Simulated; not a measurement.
# ScRe$_{2}$: reading a single point

```
CELL_PARAMETERS angstrom
5.27681 0.00000 0.00000
-2.63841 4.56985 0.00000
0.00000 0.00000 8.60148
ATOMIC_POSITIONS crystal
Re 0.00000 0.00000 0.00000
Re 0.00000 0.00000 0.50000
Sc 0.33330 0.66670 0.06300
Sc 0.66660 0.33330 0.56300
Sc 0.33330 0.66670 0.43700
Sc 0.66670 0.33340 0.93700
Re 0.83300 0.66600 0.25000
Re 0.16700 0.83300 0.75000
Re 0.33400 0.16700 0.25000
Re 0.16700 0.33400 0.75000
Re 0.83300 0.16700 0.25000
Re 0.66600 0.83300 0.75000
```

The numbers come from plane-wave PAW DFT: PBE, no spin polarisation, 420 eV, 8×8×4 Γ-centred k points, fermi-dirac occupations (width 0.1 eV). Nothing was relaxed.

(1) What happens at the Fermi level?

(2) Which atom feels the largest force, and which way?

(3) How is the charge shared?

(4) What do density and ELF say about some of the short contacts?

Origin: a database entry at a rescaled volume. Caveats: atoms or cell far from equilibrium.

Cost: 2.2 min on 1 thread of Intel(R) Xeon(R) 6975P-C (Granite Rapids) (shared host), peak memory 1.2 GiB (start from a saved density). The time holds forces, stress, Bader, DOS, bands, ELF.

Results:

(1) It is a metal, with about 7.9 states/eV a cell as the mean within 0.25 eV of the Fermi level, mostly Re d (66 %) and Sc d (22 %).

(2) The largest is on Re10 (and as large on other atoms): 1.66 eV/Å, components (0.00, 1.66, 0.00). It makes 30° with the line to a nearest neighbour, Re8 at 2.63 Å, pointing towards it.

(3) Bader charges in e: Sc +1.51, Re -0.77 to -0.72. In the mean Sc gives up most and Re takes most.

(4) Re–Re at 2.63 Å: least valence density 0.52 e/Å³ and ELF 0.39 there. Sc–Re at 3.09 Å: least valence density 0.18 e/Å³ and ELF 0.16 there. Sc–Sc at 3.22 Å: least valence density 0.10 e/Å³ and ELF 0.10 there. Both are smooth PAW fields, read partly inside the augmentation spheres.
